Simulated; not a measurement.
Space group C2/m (No. 12). a = 12.678 Å, b = 4.252 Å, c = 5.672 Å, α = 90.00°, β = 103.05°, γ = 90.00°
```tsv
atom	site	symmetry	x	y	z
Bi	4i	m	0.1576	0.0000	0.3167
Bi	4i	m	0.0726	0.5000	0.7926
Pd	4i	m	0.2237	0.0000	0.8326
```

Equation of state of this Bi2Pd structure (not necessarily the ground state), with shape and atoms relaxed at each volume where symmetry leaves them free. It has no gap at any of these volumes. All numbers below come from an electronic-structure code, DFT PBEsol, scalar-relativistic, plane waves, PAW.

Cutoff 420 eV; k points 10×10×6 on the computed 6-atom cell (Γ-centred); Gaussian smearing, width 0.10 eV; no spin polarisation.

| V (Å³/atom) | E − E(largest V) (meV/atom) | P (GPa) |
| --- | --- | --- |
| 21.842 | 64.35 | 12.76 |
| 22.586 | 15.23 | 8.54 |
| 23.331 | -16.14 | 5.08 |
| 24.075 | -32.98 | 2.25 |
| 24.820 | -38.02 | -0.01 |
| 25.565 | -33.74 | -1.75 |
| 26.309 | -22.46 | -3.03 |
| 27.302 | 0.00 | -4.12 |

**Question.** Fit a third-order Birch–Murnaghan equation to E(V).

**Answer.** V0 = 24.83 Å³/atom, B0 = 64 GPa, B0' = 7.2.

Spin-orbit coupling is left out, which matters for the bands of heavy elements.

Wall times with 6 atoms in the input, where recorded: PBEsol fixed-volume relaxation (7 runs), 79 s to 2.2 min each on 2 threads of Intel Xeon 6975P-C (Granite Rapids); PBEsol cell relaxation, 5.4 min on 2 threads of Arm Neoverse V1. This isn't a like-for-like benchmark. The hosts were shared, and the program was a development build.
